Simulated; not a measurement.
**Relaxing ZrRh**

These are results of an electronic-structure code, DFT PBE, scalar-relativistic, plane waves, PAW, not measurements. Cutoff 420 eV, Γ-centred k mesh, Gaussian smearing, no spin polarisation in the final step.

The start is a database structure of ZrRh, space group Cmcm (No. 63).

```yaml
crystal:
  lattice:
    - [1.71409, -9.82165, 0.00000]
    - [1.71409, 9.82165, 0.00000]
    - [0.00000, 0.00000, 4.29947]
  atoms:
    - { symbol: Zr, position: [0.56171, 0.43829, 0.25000] }
    - { symbol: Zr, position: [0.69501, 0.30499, 0.75000] }
    - { symbol: Zr, position: [0.30499, 0.69501, 0.25000] }
    - { symbol: Zr, position: [0.43829, 0.56171, 0.75000] }
    - { symbol: Rh, position: [0.94356, 0.05644, 0.25000] }
    - { symbol: Rh, position: [0.05644, 0.94356, 0.75000] }
    - { symbol: Rh, position: [0.83197, 0.16803, 0.75000] }
    - { symbol: Rh, position: [0.16803, 0.83197, 0.25000] }
```

Steps on the 12×12×10 mesh (8 atoms). 4 of 6 steps are shown, and the free energy counts from the last. Trial steps that were taken back and renewals of the plane-wave basis can be among the rows.

```csv
step,ΔF (meV/atom),V (Å³/atom),P (GPa),largest force component (eV/Å)
1,2.3,18.10,2.01,0.047
2,10.6,18.88,-4.63,0.233
3,0.3,18.32,-0.16,0.037
6,0.0,18.30,0.00,0.007
```

A final relaxation ran on a 12×12×10 mesh. The relaxed crystal, Cmcm (No. 63):

Space group Cmcm (No. 63). a = 3.399 Å, b = 19.716 Å, c = 4.369 Å, α = 90.00°, β = 90.00°, γ = 90.00°
```json
{"atom": "Zr", "site": "4c", "symmetry": "m2m", "x": "0.5000", "y": "0.9384", "z": "0.2500"}
{"atom": "Zr", "site": "4c", "symmetry": "m2m", "x": "0.5000", "y": "0.8049", "z": "0.7500"}
{"atom": "Rh", "site": "4c", "symmetry": "m2m", "x": "0.5000", "y": "0.5568", "z": "0.2500"}
{"atom": "Rh", "site": "4c", "symmetry": "m2m", "x": "0.5000", "y": "0.6685", "z": "0.7500"}
```

```yaml
Volume_per_atom: 18.30 Å³
Density: 8.81 g/cm³
Energy_over_the_elements: -0.81 eV/atom
Gap_on_the_12×12×10_mesh: 0 eV (a metal)
```

Energies over the elements count from the elements' standard structures at the same level, with no empirical corrections.

The final run used a 12×12×10 mesh on its 8-atom cell and 0.10 eV smearing. The k mesh leaves about 4 meV/atom of noise in metals.

Symmetry constrained the relaxation, so the result can be a saddle point.

Cost: 2 runs of about 22 core-minutes in all, on Intel Xeon Platinum 8259CL (Skylake/Cascade Lake) (shared hosts).